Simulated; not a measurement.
# BaO2: lattice vibrations and screening, part 2 of 3

This session takes BaO2 and sets out to find the equilibrium cell, tighten the relaxation for response calculations, compute the phonons at Γ and, if it has a gap, its response to an electric field and read the electric field gradients at the nuclei.

DFT PBE, scalar-relativistic, plane waves, PAW. Earlier steps stand in the parts before.

## (4) Tight relaxation for the response runs

Response functions are second derivatives at a minimum, so forces and stress are first brought close to zero on the mesh and occupations that the response runs use.

Input file input.yaml:

```yaml
crystal:
  lattice:
    - [-1.917344629, 1.917344629, 3.4618286892]
    - [1.917344629, -1.917344629, 3.4618286892]
    - [1.917344629, 1.917344629, -3.4618286892]
  atoms:
    - { symbol: Ba, position: [0.0, 0.0, 0.0] }
    - { symbol: O, position: [0.3922837501, 0.3922837501, 0.0] }
    - { symbol: O, position: [0.6077162499, 0.6077162499, 0.0] }
basis:
  ecutwfc: 420
kpoints:
  mp_grid: { grid: [10, 10, 10] }
hamiltonian:
  xc: pbe
scf:
  occupations: { method: fixed }
output:
  forces: true
  stress: true
  eigenvalues: true
relax:
  adjacent_minimum: "off"
  f_tol: 0.001
  max_steps: 60
  cell: { stress_tol: 0.01 }
```

Run with:

```bash
$ dft run input.yaml --threads 1 --pin off --max-ram 2560MiB --backend cpu --events-out ev --progress --plain --runs-dir out
```

Standard output:

```text
Warning: RAYON_NUM_THREADS=1 ignored (pool sized by the plan → 1); use --threads N
Engine: dft, aarch64-unknown-linux-gnu
Pseudopotentials: kind: paw
Pseudopotential: Ba, paw, valence charge 10, recommended cutoff 420 eV (normal), Ba.paw
Pseudopotential: O, paw, valence charge 6, recommended cutoff 420 eV (normal), O.paw
Functional definition: PBE
  parameter kappa = 0.804
  parameter beta = 0.06672455060314922
  exchange = pbe_x(kappa = kappa, mu = beta*pi^2/3)
  correlation = pbe_c(beta = beta)
Crystal: 3 atoms, lattice volume = 50.906 Å³
Basis set: ecut = 420 eV, 1007 PW (Γ), exchange–correlation on 60×60×60 points (8 copies of the dense FFT grid, shifted against one another)
Bands: 15, of which v1, the nominal top of the filled ones, is band 11 counted from 1 (10 counted from 0)
Symmetry: 16 space group operations
Space group: I4/mmm (ITA 139), of the structure as read, at distance tolerance 3.7e-5 Å
k-points: 102 of 1000
Non-local potential: Ba, projectors of the file, l = 0: 3, l = 1: 2, l = 2: 2, l = 3: 2
Non-local potential: O, projectors of the file, l = 0: 2, l = 1: 2, l = 2: 1
PAW form: soft (Blöchl's): semilocal exchange-correlation on the pseudo side does not see the compensation charge
PAW one-centre angular grid: Ba, 194 points (default); XC on 64 Gauss nodes
PAW one-centre angular grid: O, 110 points (default); XC on 64 Gauss nodes
Initial density: superposition of atomic densities (neutral atoms: chi_scale 0, normalization atom), corrected by the library's trained network
Initial wavefunctions: pseudopotential atomic-orbital guess
Functional: x = pbe(κ = 0.804, μ = 0.2195149727645171), c = pbe(β = 0.06672455060314922)
SCF iter   1: F=—  HF=-7085.121429 eV  |F-HF|=—  |Δ(HF+E_count)|=         —  Δρ=2.69e-3  dr2=2.08e-3  ethr=1.77e-3  ⟨swp⟩=4.4  Hψ=8137  notcnv=0  defer=163
preconditioner: auto → none  [insulator: Δε(μ)=2.297 eV  Ē_g=13.826 eV  n_scr=14 (ndim 8)  ℏωp=23.3 eV  f_vac=0.010  ε∞_Penn≈3.8]
SCF iter   2: F=—  HF=-7085.122442 eV  |F-HF|=—  |Δ(HF+E_count)|=   1.01e-3  Δρ=1.49e-3  dr2=7.17e-4  ethr=9.45e-6  ⟨swp⟩=3.3  Hψ=3540  notcnv=0  defer=204
SCF iter   3: F=—  HF=-7085.122994 eV  |F-HF|=—  |Δ(HF+E_count)|=   5.52e-4  Δρ=1.31e-3  dr2=7.53e-4  ethr=3.26e-6  ⟨swp⟩=3.0  Hψ=2914  notcnv=0  defer=204
SCF iter   4: F=—  HF=-7085.122844 eV  |F-HF|=—  |Δ(HF+E_count)|=   1.50e-4  Δρ=2.93e-4  dr2=2.79e-5  ethr=3.26e-6  ⟨swp⟩=2.4  Hψ=2288  notcnv=0  defer=202
SCF iter   5: F=—  HF=-7085.122822 eV  |F-HF|=—  |Δ(HF+E_count)|=   2.12e-5  Δρ=7.02e-5  dr2=2.88e-6  ethr=1.27e-7  ⟨swp⟩=2.0  Hψ=2499  notcnv=0  defer=170
SCF iter   6: F=—  HF=-7085.122822 eV  |F-HF|=—  |Δ(HF+E_count)|=   1.82e-7  Δρ=1.59e-5  dr2=1.66e-7  ethr=1.31e-8  ⟨swp⟩=2.0  Hψ=2008  notcnv=0  defer=174
SCF iter   7: F=-7085.122822 eV  HF=-7085.122822 eV  |F-HF|=1.15e-8  |Δ(HF+E_count)|=   2.64e-9  Δρ=4.91e-6  dr2=1.55e-8  ethr=4.55e-10  ⟨swp⟩=7.9  Hψ=10118  notcnv=0
SCF 1 converged in 7 iterations: F = -7085.122822 eV  dr2 = 1.55e-8
relax step   1: F+E_penalty+E_count = -7085.12282227 eV  Δ(F+E_penalty+E_count) = +0.000e0 eV  max|allowed force component| = 2.012e-4 eV/Å  Δτ_max = 0.0000 Å  P = +0.023 GPa  Ω = 50.906 Å³  (7 SCF iters, dr2 threshold 1.00e-7 eV, accepted)
Crystal: 3 atoms, lattice volume = 50.950 Å³
Initial density: handed on by an earlier stage of this run
Initial wavefunctions: those handed on with the density
iter 1 solved again at ethr=9.69e-9 eV; its pass at ethr=3.10e-3 eV (dr2=2.13e-6 eV) is discarded
SCF iter   1: F=—  HF=-7085.122700 eV  |F-HF|=—  |Δ(HF+E_count)|=         —  Δρ=7.77e-5  dr2=2.93e-6  ethr=9.69e-9  ⟨swp⟩=2.0  Hψ=8262  notcnv=0  defer=3
preconditioner: auto → none  [insulator: Δε(μ)=2.313 eV  Ē_g=13.825 eV  n_scr=14 (ndim 8)  ℏωp=23.3 eV  f_vac=0.005  ε∞_Penn≈3.8]
SCF iter   2: F=—  HF=-7085.122668 eV  |F-HF|=—  |Δ(HF+E_count)|=   3.23e-5  Δρ=5.50e-5  dr2=1.06e-6  ethr=9.69e-9  ⟨swp⟩=2.0  Hψ=2550  notcnv=0  defer=5
SCF iter   3: F=—  HF=-7085.122667 eV  |F-HF|=—  |Δ(HF+E_count)|=   1.97e-7  Δρ=1.96e-5  dr2=1.06e-7  ethr=4.82e-9  ⟨swp⟩=2.0  Hψ=2038  notcnv=0  defer=4
SCF iter   4: F=—  HF=-7085.122668 eV  |F-HF|=—  |Δ(HF+E_count)|=   2.14e-8  Δρ=3.81e-6  dr2=3.64e-9  ethr=4.81e-10  ⟨swp⟩=2.7  Hψ=2668  notcnv=0  defer=4
SCF iter   5: F=-7085.122668 eV  HF=-7085.122668 eV  |F-HF|=1.98e-10  |Δ(HF+E_count)|=   3.42e-9  Δρ=5.96e-7  dr2=1.01e-10  ethr=1.15e-11  ⟨swp⟩=6.5  Hψ=8913  notcnv=0
SCF 2 converged in 5 iterations: F = -7085.122668 eV  dr2 = 1.01e-10
relax step   2: F+E_penalty+E_count = -7085.12266752 eV  Δ(F+E_penalty+E_count) = +1.548e-4 eV  max|allowed force component| = 1.169e-3 eV/Å  Δτ_max = 0.0000 Å  P = -0.043 GPa  Ω = 50.950 Å³  energy of the carried Pulay correction = -1.520e-4 eV  (5 SCF iters, dr2 threshold 2.52e-9 eV, rejected (line search))
Crystal: 3 atoms, lattice volume = 50.922 Å³
iter 1 solved again at ethr=4.58e-9 eV; its pass at ethr=3.10e-3 eV (dr2=1.01e-6 eV) is discarded
SCF iter   1: F=—  HF=-7085.122799 eV  |F-HF|=—  |Δ(HF+E_count)|=         —  Δρ=5.35e-5  dr2=1.32e-6  ethr=4.58e-9  ⟨swp⟩=2.0  Hψ=8262  notcnv=0
preconditioner: auto → none  [insulator: Δε(μ)=2.310 eV  Ē_g=13.826 eV  n_scr=14 (ndim 8)  ℏωp=23.3 eV  f_vac=0.005  ε∞_Penn≈3.8]
SCF iter   2: F=—  HF=-7085.122767 eV  |F-HF|=—  |Δ(HF+E_count)|=   3.20e-5  Δρ=3.82e-5  dr2=5.11e-7  ethr=4.58e-9  ⟨swp⟩=2.0  Hψ=2550  notcnv=0
SCF iter   3: F=—  HF=-7085.122767 eV  |F-HF|=—  |Δ(HF+E_count)|=   1.07e-7  Δρ=1.37e-5  dr2=4.05e-8  ethr=2.32e-9  ⟨swp⟩=2.0  Hψ=2037  notcnv=0
SCF iter   4: F=—  HF=-7085.122767 eV  |F-HF|=—  |Δ(HF+E_count)|=   9.01e-9  Δρ=1.76e-6  dr2=6.60e-10  ethr=1.84e-10  ⟨swp⟩=2.7  Hψ=2622  notcnv=0
SCF iter   5: F=—  HF=-7085.122767 eV  |F-HF|=—  |Δ(HF+E_count)|=  8.13e-10  Δρ=2.67e-7  dr2=2.34e-11  ethr=3.00e-12  ⟨swp⟩=2.2  Hψ=2439  notcnv=0
SCF iter   6: F=-7085.122767 eV  HF=-7085.122767 eV  |F-HF|=2.73e-12  |Δ(HF+E_count)|=  5.37e-11  Δρ=4.65e-8  dr2=5.80e-13  ethr=1.00e-12  ⟨swp⟩=6.9  Hψ=10504  notcnv=0
SCF 3 converged in 6 iterations: F = -7085.122767 eV  dr2 = 5.80e-13
relax step   3: F+E_penalty+E_count = -7085.12276735 eV  Δ(F+E_penalty+E_count) = +5.492e-5 eV  max|allowed force component| = 2.611e-4 eV/Å  Δτ_max = 0.0000 Å  P = -0.001 GPa  Ω = 50.922 Å³  energy of the carried Pulay correction = -5.657e-5 eV  (6 SCF iters, accepted)
Initial wavefunctions: pseudopotential atomic-orbital guess (no wavefunctions were taken with the density)
iter 1 solved again at ethr=1.46e-6 eV; its pass at ethr=3.10e-3 eV (dr2=3.21e-4 eV) is discarded
SCF iter   1: F=—  HF=-7085.122864 eV  |F-HF|=—  |Δ(HF+E_count)|=         —  Δρ=4.60e-6  dr2=4.18e-9  ethr=1.46e-6  ⟨swp⟩=2.5  Hψ=11809  notcnv=0  defer=203
eigensolver tolerance schedule: the retry pair's looser diagonalisation over-reported the residual by 76646.76 of it (diagonalisation noise at an unbounded share of the residual, at the tolerance the schedule requests for it); recorded, not acted on — ethr = c·dr2/N_el stays at c = 1.0e-1
preconditioner: auto → none  [insulator: Δε(μ)=2.312 eV  Ē_g=13.826 eV  n_scr=14 (ndim 8)  ℏωp=23.3 eV  f_vac=0.005  ε∞_Penn≈3.8]
SCF iter   2: F=—  HF=-7085.122831 eV  |F-HF|=—  |Δ(HF+E_count)|=   3.26e-5  Δρ=3.96e-6  dr2=6.65e-9  ethr=1.90e-11  ⟨swp⟩=3.2  Hψ=3772  notcnv=0  defer=192
SCF iter   3: F=—  HF=-7085.122831 eV  |F-HF|=—  |Δ(HF+E_count)|=   1.15e-9  Δρ=1.52e-6  dr2=4.82e-10  ethr=1.90e-11  ⟨swp⟩=2.0  Hψ=2037  notcnv=0  defer=192
SCF iter   4: F=—  HF=-7085.122831 eV  |F-HF|=—  |Δ(HF+E_count)|=  5.12e-10  Δρ=2.57e-7  dr2=1.00e-11  ethr=2.19e-12  ⟨swp⟩=2.2  Hψ=2419  notcnv=0  defer=192
SCF iter   5: F=—  HF=-7085.122831 eV  |F-HF|=—  |Δ(HF+E_count)|=  2.09e-11  Δρ=9.82e-8  dr2=4.68e-12  ethr=1.00e-12  ⟨swp⟩=1.0  Hψ=1530  notcnv=0  defer=192
SCF iter   6: F=-7085.122831 eV  HF=-7085.122831 eV  |F-HF|=8.19e-12  |Δ(HF+E_count)|=  2.73e-12  Δρ=4.46e-8  dr2=8.05e-13  ethr=1.00e-12  ⟨swp⟩=7.9  Hψ=10996  notcnv=0
SCF 4 converged in 6 iterations: F = -7085.122831 eV  dr2 = 8.05e-13
relax step   4: F+E_penalty+E_count = -7085.12283148 eV  Δ(F+E_penalty+E_count) = -6.414e-5 eV  max|allowed force component| = 2.700e-4 eV/Å  Δτ_max = 0.0000 Å  P = +0.000 GPa  Ω = 50.922 Å³  stress off target by 3.80e-3 GPa  SCF on the basis re-selected at this cell (its energy is not comparable with the rows above)  (6 SCF iters)
basis re-selected at this cell: Δ(F+E_penalty+E_count) = -6.414e-5 eV, ΔP = +0.002 GPa vs the last step (what re-selecting the basis moved, of the pressure what is left beyond the Pulay correction that the steps carried, after the strain that the cell walked since its last selection, with what the two solves' SCF thresholds leave and, on support functions, any second-order correction that the steps lacked; it is no measure of the basis error at this ecutwfc). This SCF's stress stands 3.80e-3 GPa from its target on what of the cell is left free (relax.cell.stress_tol is 1.00e-2 GPa) and its largest allowed force component is 2.70e-4 eV/Å (relax.f_tol is 1.00e-3 eV/Å): within both
SCF converged after 6 iterations
Free energy (F): -7085.122831 eV
Harris-Foulkes:  -7085.122831 eV  (|F-HF|=8.19e-12)
Internal energy: -7085.122831 eV  (E = F + TS)
E sigma→0 (E₀):  -7085.122831 eV
Fermi energy:    8.334280 eV
--- Per-component energies (eV) ---
  E_band       = -35.766993
  E_kinetic    = 517.575445
  E_local      = -982.165769  (includes V_loc(G=0)·N_el)
  E_nonlocal   = 153.297895
  E_hartree    = 353.162563
  E_xc         = -316.749422
  E_vxc        = -325.312563  (∫ρ·V_xc dr)
  E_paw        = -5540.558038  (= ΣΔE_a)
  E_vpaw       = -105.491875  (= ΣTr[D̂ρ^β])
  E_aug_tail   = 0.004779  (compensation charges beyond the density's cutoff)
  E_ewald      = -1269.690284
  E_smearing   = -0.000000  (= −TS)
  E_closure    = -0.000000  (closes the sum)
  Σ components = -7085.122831   (vs F -7085.122831, Δ=0.00e0)
--- Forces (eV/Å), atoms counted from 1 ---
  atom   1  Ba     0.00000000    -0.00000000    -0.00000000
  atom   2  O      0.00000000     0.00000000    -0.00027001
  atom   3  O      0.00000000    -0.00000000     0.00027001
  max |Σ_I F_I| component: 8.67e-19 eV/Å
--- Stress (GPa, compression-positive) ---
        0.002559       0.000000       0.000000
        0.000000       0.002559       0.000000
        0.000000      -0.000000      -0.003803
  P = ⅓ Tr σ = 0.0004 GPa (0.004 kbar)
--- Band table (eV; the first three rows and the last of 102) ---
  k-point 0: bands = ["-17.9205", "-12.1802", "-5.9987", "-2.7085", "-2.6719", "-2.6719", "2.2035", "4.8846", "4.8846", "7.2822", "7.2822", "11.7079", "12.9600", "13.3100", "15.2673"]
  k-point 1: bands = ["-17.8844", "-12.2326", "-6.0234", "-2.7610", "-2.7096", "-2.6020", "2.2501", "4.4791", "4.9009", "7.1666", "7.4692", "12.1270", "13.2785", "13.4672", "15.2599"]
  k-point 2: bands = ["-17.7932", "-12.3381", "-6.0983", "-2.9853", "-2.6815", "-2.6178", "2.3783", "3.9563", "4.9641", "6.8816", "7.8750", "13.1941", "13.2780", "14.2909", "14.8699"]
  k-point 101: bands = ["-17.7701", "-12.2677", "-7.0321", "-2.8924", "-2.8924", "-2.0849", "3.1269", "4.8775", "4.8775", "8.3343", "8.3343", "10.6460", "12.4741", "14.1552", "16.2468"]
--- Relaxed structure (3 steps of the walk, 2 accepted, 1 SCFs on fresh bases) ---
  F+E_penalty+E_count = -7085.12283148 eV   max|allowed force component| = 2.700e-4 eV/Å   (the final SCF, on the basis selected at the relaxed cell)
  cell:  # Å, volume = 50.9215 Å³
    - [-1.9176517518804894, 1.9176517518804894, 3.461800990690747]
    - [1.9176517518804894, -1.9176517518804894, 3.461800990690747]
    - [1.9176517518804894, 1.9176517518804894, -3.461800990690747]
  atoms:
    - { symbol: Ba, position: [-1.700287792279036e-36, 6.539568431842447e-38, -1.6348921079606113e-36] }
    - { symbol: O, position: [0.3922826569855154, 0.3922826569855154, 7.325161410319519e-36] }
    - { symbol: O, position: [0.6077173430144844, 0.6077173430144844, 1.1899316521478662e-35] }
```

It took 21 s on 1 thread of Arm Neoverse V1, shared host; peak memory 0.37 GiB.

Relaxation path:

```csv
step,energy from step 1 (eV/cell),largest force component (eV/Å),pressure (GPa),volume (Å³)
1,0.0000,0.0002,0.02,50.91
2,0.0002,0.0012,-0.04,50.95
3,0.0001,0.0003,0.00,50.92
4,0.0000,0.0003,0.00,50.92
```

Step 1 is the start. Step 4 repeats the geometry before it on a plane-wave basis chosen anew for that cell, so its energy need not be comparable with the rows above. Step 2 was tried and not accepted.

Lengths and angles in the start's conventional setting:

|  | before | after | change |
| --- | --- | --- | --- |
| a (Å) | 3.835 | 3.835 | 0.0 % |
| b (Å) | 3.835 | 3.835 | 0.0 % |
| c (Å) | 6.924 | 6.924 | 0.0 % |
| volume (Å³/atom) | 16.97 | 16.97 | 0.0 % |
| shortest distance (Å) | 1.492 | 1.492 | 0.0 % |
| space group (0.01 Å) | I4/mmm | I4/mmm | same |

The run keeps the 16 symmetry operations of the start, so it could not have lowered the symmetry.

(Part 2 of 3 ends here.)
